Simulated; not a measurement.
# ThP: what the functional changes, part 2 of 2

How much do pressure and electronic structure of ThP hang on the functional? The cell is held and solved under LDA, PBEsol, r²SCAN. Some runs scale the volume too.

Several functionals; a database cell (COD). Earlier steps stand in the parts before.

## (7) PBEsol, PAW

Input file input.yaml:

```yaml
crystal:
  lattice:
    - [0.0, 2.9135, 2.9135]
    - [2.9135, 0.0, 2.9135]
    - [2.9135, 2.9135, 0.0]
  atoms:
    - { symbol: Th, position: [0.0, 0.0, 0.0] }
    - { symbol: P, position: [0.5, 0.5, 0.5] }
kpoints:
  mp_grid: { grid: [12, 12, 12] }
  band_path:
    path:
      - [0.0, 0.0, 0.0]
      - [0.5, 0.0, 0.5]
      - [0.625, 0.25, 0.625]
      - [0.375, 0.375, 0.75]
      - [0.0, 0.0, 0.0]
      - [0.5, 0.5, 0.5]
      - [0.5, 0.25, 0.75]
      - [0.5, 0.0, 0.5]
    npoints: 5
scf:
  occupations: { method: fermi_dirac, width: 0.03 }
hamiltonian:
  xc: pbesol
  pseudopotentials: { kind: paw }
output:
  forces: true
  stress: true
  eigenvalues: true
  efg: { contact_densities: true }
```

Command:

```console
$ dft run input.yaml --threads 1 --pin off --max-ram 2048MiB --backend cpu --events-out ev --progress --plain --runs-dir out
```

Output, shortened:

```text
Th: output.efg is read without spin–orbit coupling, which moves field gradients at and beside such atoms by some per cent and up to a factor of two; PAW files take it under magnetization.noncollinear and magnetization.spin_orbit
[...]
Pseudopotentials: kind: paw
Pseudopotential: Th, paw, valence charge 12, recommended cutoff 420 eV (normal)
Pseudopotential: P, paw, valence charge 5, recommended cutoff 420 eV (normal)
Functional definition: PBEsol
[...]
Crystal: 2 atoms, lattice volume = 49.462 Å³
Basis set: ecut = 420 eV, 941 PW (Γ), exchange–correlation on 60×60×60 points (8 copies of the dense FFT grid, shifted against one another)
Bands: 13, of which v1, the nominal top of the filled ones, is band 9 counted from 1 (8 counted from 0)
Symmetry: 48 space group operations
Space group: Fm-3m (ITA 225), of the structure as read, at distance tolerance 3.7e-5 Å
k-points: 72 of 1728
[...]
--- Forces (eV/Å), atoms counted from 1 ---
  atom   1  Th    -0.00000000     0.00000000     0.00000000
  atom   2  P      0.00000000    -0.00000000     0.00000000
[...]
--- Stress (GPa, compression-positive) ---
       -1.592086       0.000000       0.000000
        0.000000      -1.592086       0.000000
        0.000000       0.000000      -1.592086
  P = ⅓ Tr σ = -1.5921 GPa (-15.921 kbar)
--- PAW observables at the nuclei: V_zz in 10²¹ V/m², potentials from the cell's mean, atoms counted from 1 ---
  atom   1  Th V_zz =    +0.000000   η = 0.0000   by run symmetry: forbidden
            electrostatic potential = -20418.461406 V   contact ρ = 31035264.876904 e/Å³
  atom   2  P  V_zz =    -0.000000   η = 0.0000   by run symmetry: forbidden
            electrostatic potential = -1503.040652 V   contact ρ = 15961.885000 e/Å³
--- Band table (eV; the first three rows and the last of 72) ---
  k-point 0: bands = ["-26.4969", "-4.1554", "-4.1554", "-4.1554", "2.0022", "11.4070", "11.4070", "11.4070", "13.1889", "13.1889", "13.1889", "14.2923", "14.3285"]
[...]
```

It took 4.7 s on 1 thread of Intel Xeon Platinum 8488C (Sapphire Rapids), shared host; peak memory 0.51 GiB.

Read from it: pressure -1.59 GPa; no gap.

## (8) r²SCAN, LAPW

input.yaml, as its differences from that of step 7:

```diff
@@ -24,4 +24,4 @@
 hamiltonian:
-  xc: pbesol
-  pseudopotentials: { kind: paw }
+  xc: r2scan
+  pseudopotentials: { kind: all_electron, lapw: { basis_error: 0.00025 } }
 output:
@@ -30,2 +30 @@
   eigenvalues: true
-  efg: { contact_densities: true }
```

Command:

```console
$ dft run input.yaml --threads 1 --pin off --max-ram 2048MiB --backend cpu --events-out ev --progress --plain --runs-dir out
```

Output, shortened:

```text
LAPW: plane waves up to 7.107 Å⁻¹, error target 2.5e-4 eV per atom; small_component_spin mean_spin; P in spheres of 1.303 Å, 13 of its electrons in bands, Dirac shells []; Th in spheres of 1.611 Å, 30 of its electrons in bands, Dirac shells []
[...]
[... 3 set-up lines as earlier in the session ...]
Functional definition: r2SCAN
[...]
Crystal: 2 atoms, lattice volume = 49.462 Å³
Basis set: ecut = 192.465175363464 eV, 307 PW (Γ), exchange–correlation at level 3
Bands: 26, of which v1, the nominal top of the filled ones, is band 22 counted from 1 (21 counted from 0)
[... 2 set-up lines as earlier in the session ...]
k-points: 72 of 1728
[...]
the basis was enlarged: its passes take 9.1 MiB over the memory plan, 1 of 1 planned eigensolver slots
SCF iter   4: F=-728706.293819 eV  HF=-728706.293819 eV  |F-HF|=1.36e-8  |Δ(HF+E_count)|=   1.25e-7  Δρ=1.62e-6  dr2=1.73e-9  dr2_τ=5.10e-9  ethr=8.84e-12  ⟨swp⟩=3.0  Hψ=6091  notcnv=0
[...]
the run goes on from the SCF that solved its state again
NSCF: frozen V_eff on 36 k-points
SCF converged after 14 iterations
Free energy (F): -728706.293819 eV
[...]
E sigma→0 (E₀):  -728706.292354 eV
Entropy (-TS):   -0.002930 eV (-1.465 meV/atom)
Fermi energy:    17.327116 eV
[...]
--- Forces (eV/Å), atoms counted from 1 ---
  atom   1  Th    -0.00000000     0.00000000     0.00000000
  atom   2  P      0.00000000    -0.00000000     0.00000000
[...]
--- Stress (GPa, compression-positive) ---
        2.598220       0.000000       0.000000
        0.000000       2.598220       0.000000
        0.000000       0.000000       2.598220
  P = ⅓ Tr σ = 2.5982 GPa (25.982 kbar)
--- Band table (eV; the first three rows and the last of 72) ---
[... band rows left out ...]
[...]
```

Wall time 42 s (1 thread of Intel Xeon Platinum 8488C (Sapphire Rapids), shared host); peak memory 0.68 GiB.

In short: pressure 2.60 GPa; no gap.

## (9) r²SCAN, PAW

input.yaml, as its differences from that of step 8:

```diff
@@ -25,3 +25,3 @@
   xc: r2scan
-  pseudopotentials: { kind: all_electron, lapw: { basis_error: 0.00025 } }
+  pseudopotentials: { kind: paw }
 output:
@@ -30 +30,2 @@
   eigenvalues: true
+  efg: { contact_densities: true }
```

Command:

```console
$ dft run input.yaml --threads 1 --pin off --max-ram 2048MiB --backend cpu --events-out ev --progress --plain --runs-dir out
```

Output, shortened:

```text
Th: output.efg is read without spin–orbit coupling, which moves field gradients at and beside such atoms by some per cent and up to a factor of two; PAW files take it under magnetization.noncollinear and magnetization.spin_orbit
[...]
[... 1 set-up line as earlier in the session ...]
Pseudopotential: Th, paw, valence charge 12, recommended cutoff 500 eV (meta_gga)
Pseudopotential: P, paw, valence charge 5, recommended cutoff 500 eV (meta_gga)
[... 1 set-up line as earlier in the session ...]
[...]
Crystal: 2 atoms, lattice volume = 49.462 Å³
Basis set: ecut = 500 eV, 1243 PW (Γ), exchange–correlation on 128×128×128 points (64 copies of the dense FFT grid, shifted against one another)
Bands: 13, of which v1, the nominal top of the filled ones, is band 9 counted from 1 (8 counted from 0)
[... 2 set-up lines as earlier in the session ...]
k-points: 72 of 1728
[...]
--- Forces (eV/Å), atoms counted from 1 ---
  atom   1  Th    -0.00000000     0.00000000     0.00000000
  atom   2  P      0.00000000     0.00000000    -0.00000000
[...]
--- Stress (GPa, compression-positive) ---
        2.561933       0.000000      -0.000000
        0.000000       2.561933      -0.000000
       -0.000000       0.000000       2.561933
  P = ⅓ Tr σ = 2.5619 GPa (25.619 kbar)
--- PAW observables at the nuclei: V_zz in 10²¹ V/m², potentials from the cell's mean, atoms counted from 1 ---
  atom   1  Th V_zz =    +0.000000   η = 0.0000   by run symmetry: forbidden
            electrostatic potential = -20417.729603 V   contact ρ = 31061863.789349 e/Å³
  atom   2  P  V_zz =    -0.000000   η = 0.0000   by run symmetry: forbidden
            electrostatic potential = -1503.125834 V   contact ρ = 15993.518050 e/Å³
--- Band table (eV; the first three rows and the last of 72) ---
  k-point 0: bands = ["-27.4047", "-4.7079", "-4.7079", "-4.7079", "1.6255", "11.4286", "11.4286", "11.4286", "13.5760", "13.5760", "13.5760", "14.6547", "14.6547"]
[...]
```

Run time: 9.2 s. Hardware: 1 thread of Intel Xeon Platinum 8488C (Sapphire Rapids), shared host; peak memory 0.62 GiB.

Result: pressure 2.56 GPa; no gap.

## (10) r²SCAN, LAPW, volume × 0.96

Input file input.yaml:

```yaml
crystal:
  lattice:
    - [0.0, 2.8741235514, 2.8741235514]
    - [2.8741235514, 0.0, 2.8741235514]
    - [2.8741235514, 2.8741235514, 0.0]
  atoms:
    - { symbol: Th, position: [0.0, 0.0, 0.0] }
    - { symbol: P, position: [0.5, 0.5, 0.5] }
kpoints:
  mp_grid: { grid: [12, 12, 12] }
scf:
  occupations: { method: fermi_dirac, width: 0.03 }
hamiltonian:
  xc: r2scan
  pseudopotentials: { kind: all_electron, lapw: { basis_error: 0.00025 } }
output:
  forces: true
  stress: true
  eigenvalues: true
```

Command:

```console
$ dft run input.yaml --threads 1 --pin off --max-ram 2048MiB --backend cpu --events-out ev --progress --plain --runs-dir out
```

Output, shortened:

```text
LAPW: plane waves up to 7.223 Å⁻¹, error target 2.5e-4 eV per atom; small_component_spin mean_spin; P in spheres of 1.284 Å, 13 of its electrons in bands, Dirac shells []; Th in spheres of 1.590 Å, 30 of its electrons in bands, Dirac shells []
[...]
[... 4 set-up lines as earlier in the session ...]
[...]
Crystal: 2 atoms, lattice volume = 47.484 Å³
Basis set: ecut = 198.7471634807933 eV, 307 PW (Γ), exchange–correlation at level 3
Bands: 26, of which v1, the nominal top of the filled ones, is band 22 counted from 1 (21 counted from 0)
[... 1 set-up line as earlier in the session ...]
Space group: Fm-3m (ITA 225), of the structure as read, at distance tolerance 3.6e-5 Å
k-points: 72 of 1728
[...]
the basis was enlarged: its passes take 9.0 MiB over the memory plan, 1 of 1 planned eigensolver slots
SCF iter   4: F=-728706.228180 eV  HF=-728706.228180 eV  |F-HF|=8.15e-9  |Δ(HF+E_count)|=   8.67e-8  Δρ=1.69e-6  dr2=1.83e-9  dr2_τ=9.48e-9  ethr=8.91e-12  ⟨swp⟩=3.0  Hψ=6169  notcnv=0
[...]
the run goes on from the SCF that solved its state again
SCF converged after 14 iterations
Free energy (F): -728706.228180 eV
[...]
E sigma→0 (E₀):  -728706.226805 eV
Entropy (-TS):   -0.002749 eV (-1.375 meV/atom)
Fermi energy:    18.062273 eV
[...]
--- Forces (eV/Å), atoms counted from 1 ---
  atom   1  Th    -0.00000000     0.00000000     0.00000000
  atom   2  P      0.00000000    -0.00000000     0.00000000
[...]
--- Stress (GPa, compression-positive) ---
        8.222995       0.000000      -0.000000
        0.000000       8.222995       0.000000
       -0.000000       0.000000       8.222995
  P = ⅓ Tr σ = 8.2230 GPa (82.230 kbar)
--- Band table (eV; the first three rows and the last of 72) ---
[... band rows left out ...]
[...]
```

It took 40 s on 1 thread of Intel Xeon Platinum 8488C (Sapphire Rapids), shared host; peak memory 0.67 GiB.

Read from it: pressure 8.22 GPa; no gap.

## (11) r²SCAN, PAW, volume × 0.96

input.yaml, as its differences from that of step 10:

```diff
@@ -14,3 +14,3 @@
   xc: r2scan
-  pseudopotentials: { kind: all_electron, lapw: { basis_error: 0.00025 } }
+  pseudopotentials: { kind: paw }
 output:
@@ -19 +19,2 @@
   eigenvalues: true
+  efg: { contact_densities: true }
```

Command:

```console
$ dft run input.yaml --threads 1 --pin off --max-ram 2048MiB --backend cpu --events-out ev --progress --plain --runs-dir out
```

Output, shortened:

```text
Th: output.efg is read without spin–orbit coupling, which moves field gradients at and beside such atoms by some per cent and up to a factor of two; PAW files take it under magnetization.noncollinear and magnetization.spin_orbit
[...]
[... 4 set-up lines as earlier in the session ...]
[...]
Crystal: 2 atoms, lattice volume = 47.484 Å³
Basis set: ecut = 500 eV, 1243 PW (Γ), exchange–correlation on 120×120×120 points (64 copies of the dense FFT grid, shifted against one another)
Bands: 13, of which v1, the nominal top of the filled ones, is band 9 counted from 1 (8 counted from 0)
[... 2 set-up lines as earlier in the session ...]
k-points: 72 of 1728
[...]
--- Forces (eV/Å), atoms counted from 1 ---
  atom   1  Th    -0.00000000     0.00000000    -0.00000000
  atom   2  P      0.00000000    -0.00000000    -0.00000000
[...]
--- Stress (GPa, compression-positive) ---
        8.184985       0.000000      -0.000000
       -0.000000       8.184985      -0.000000
        0.000000       0.000000       8.184985
  P = ⅓ Tr σ = 8.1850 GPa (81.850 kbar)
--- PAW observables at the nuclei: V_zz in 10²¹ V/m², potentials from the cell's mean, atoms counted from 1 ---
  atom   1  Th V_zz =    +0.000000   η = 0.0000   by run symmetry: forbidden
            electrostatic potential = -20418.782317 V   contact ρ = 31061876.258792 e/Å³
  atom   2  P  V_zz =    -0.000000   η = 0.0000   by run symmetry: forbidden
            electrostatic potential = -1504.045255 V   contact ρ = 15993.549367 e/Å³
--- Band table (eV; the first three rows and the last of 72) ---
  k-point 0: bands = ["-26.6304", "-3.9397", "-3.9397", "-3.9397", "2.1216", "12.0136", "12.0136", "12.0136", "14.1499", "14.1499", "14.1499", "15.2934", "15.2934"]
[...]
```

Run time: 7.5 s. Hardware: 1 thread of Intel Xeon Platinum 8488C (Sapphire Rapids), shared host; peak memory 0.59 GiB.

This run gives: pressure 8.18 GPa; no gap.

## (12) Functionals side by side

```
                        run  pressure (GPa)  SCF cycles, all passes
                  LDA, LAPW           -3.15                      10
                   LDA, PAW           -3.21                       6
   LDA, LAPW, volume × 1.04           -7.16                      10
    LDA, PAW, volume × 1.04           -7.21                       6
               PBEsol, LAPW           -1.54                      10
                PBEsol, PAW           -1.59                       6
               r²SCAN, LAPW            2.60                      14
                r²SCAN, PAW            2.56                       7
r²SCAN, LAPW, volume × 0.96            8.22                      14
 r²SCAN, PAW, volume × 0.96            8.18                       7
```

## (13) What came out

The summary covers parts 1 to 2.

```
                             quantity      value
                 pressure, LDA (LAPW)  -3.15 GPa
              pressure, PBEsol (LAPW)  -1.54 GPa
              pressure, r²SCAN (LAPW)   2.60 GPa
   pressure, LDA, LAPW, volume × 1.04  -7.16 GPa
pressure, r²SCAN, LAPW, volume × 0.96   8.22 GPa
```

In words: At the same cell the pressure rises in the order LDA (-3.1 GPa) < PBEsol (-1.5 GPa) < r²SCAN (2.6 GPa) (LAPW): the lower it is, the smaller the cell that the functional wants. A straight line through the two r²SCAN volumes puts zero pressure near 25.19 Å³/atom. Over the pairs set side by side here (LDA, LDA, PBEsol, r²SCAN, r²SCAN), PAW stays within 0.06 GPa of LAPW. Spin-orbit coupling is left out, though the cell holds Th; in elements this heavy it can shift bands and gaps by tenths of an eV.
